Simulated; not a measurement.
# Mn2Sb (P4/nmm): equation of state

An exercise on one series of results from a longer session: the logs are not shown, and one member is left open.

Computed with an electronic-structure code (DFT PBE, scalar-relativistic, plane waves, PAW, unless a step's input says otherwise).

Spin polarisation is switched off on purpose; where the compound carries moments, volume, stiffness and gap are then not the real material's.

### The system as given

Symmetry: P4/nmm, No. 129, tetragonal system. The conventional cell has a = 3.906 Å, b = 3.906 Å, c = 5.916 Å, α = 90.00°, β = 90.00°, γ = 90.00°. Around Mn (site symmetry -4m2) lie 4 Mn at 2.32 Å. Around Mn (site symmetry 4mm) lie 4 Mn at 2.32 Å. Sb (site symmetry 4mm) is surrounded by 9 Mn at 2.71 to 2.85 Å.

Coordinates:

```
CELL_PARAMETERS angstrom
3.90632 0.00000 0.00000
0.00000 3.90632 0.00000
0.00000 0.00000 5.91624
ATOMIC_POSITIONS crystal
Mn 0.00000 0.00000 0.00000
Mn 0.50000 0.50000 0.00000
Mn 0.50000 0.00000 0.21260
Mn 0.00000 0.50000 0.78740
Sb 0.50000 0.00000 0.67138
Sb 0.00000 0.50000 0.32862
```

An earlier run at PBE left this cell at 15.046 Å³/atom and 0.00 GPa (10×10×8 mesh).

Volume factors to run: 0.980, 1.020, 0.960, 1.040.

The first run:

File input.yaml:

```yaml
crystal:
  lattice:
    - [3.8801007135, 0.0, 0.0]
    - [0.0, 3.8801007135, 0.0]
    - [0.0, 0.0, 5.8765347567]
  atoms:
    - { symbol: Mn, position: [0.0, 0.0, 0.0] }
    - { symbol: Mn, position: [0.5, 0.5, 0.0] }
    - { symbol: Mn, position: [0.5, 0.0, 0.2126001343] }
    - { symbol: Mn, position: [0.0, 0.5, 0.7873998657] }
    - { symbol: Sb, position: [0.5, 0.0, 0.6713848238] }
    - { symbol: Sb, position: [0.0, 0.5, 0.3286151762] }
basis:
  ecutwfc: 420
  ecutrho_ratio: 4
kpoints:
  mp_grid: { grid: [10, 10, 8] }
hamiltonian:
  xc: pbe
scf:
  occupations: { method: gaussian, width: 0.05 }
output:
  forces: true
  stress: true
  eigenvalues: true
relax:
  f_tol: 0.01
  max_steps: 40
  cell: { stress_tol: 0.1, fix: [volume] }
```

Run with:

```console
$ dft run input.yaml --threads 1 --pin off --max-ram 2560MiB --backend cpu --events-out ev --progress --plain --runs-dir out
```

Among the steps run: Volume × 0.980; Scaling the volume by 1.020; Volume × 0.960; Volume × 1.040.

One table of the session follows, with a row left open; its other results are not shown here.

It belongs to the step «Energy and pressure against volume». 

| volume (Å³/atom) | energy (meV/atom) | pressure (GPa) |
| --- | --- | --- |
| 14.444 | 11.88 | 6.60 |
| 14.745 | 2.81 | 3.10 |
| 15.046 | 0.00 | 0.00 |
| 15.347 | ? | ? |
| 15.648 | 9.85 | -4.98 |

Q: Estimate the row for volume (Å³/atom) = 15.347 from the others.

Worked estimate for «energy (meV/atom)». A straight line through the neighbours (15.046, 0.00) and (15.648, 9.85) gives 0.00 + (9.85 − 0.00) × (15.347 − 15.046) / (15.648 − 15.046) = 4.92; a parabola fitted to 3 rows on both sides gives 2.35.

**Answer.** energy (meV/atom): 2.60; pressure (GPa): -2.68. In «energy (meV/atom)» the line misses by +2.32 and the parabola by -0.25.

Cost: 5 of the runs behind this (inputs of 6 atoms) took 4.8 to 6.1 min of wall time each (median 5.4 min), on one thread of Arm Neoverse N1. The hosts were shared, so the times are rough. The program was a development build.
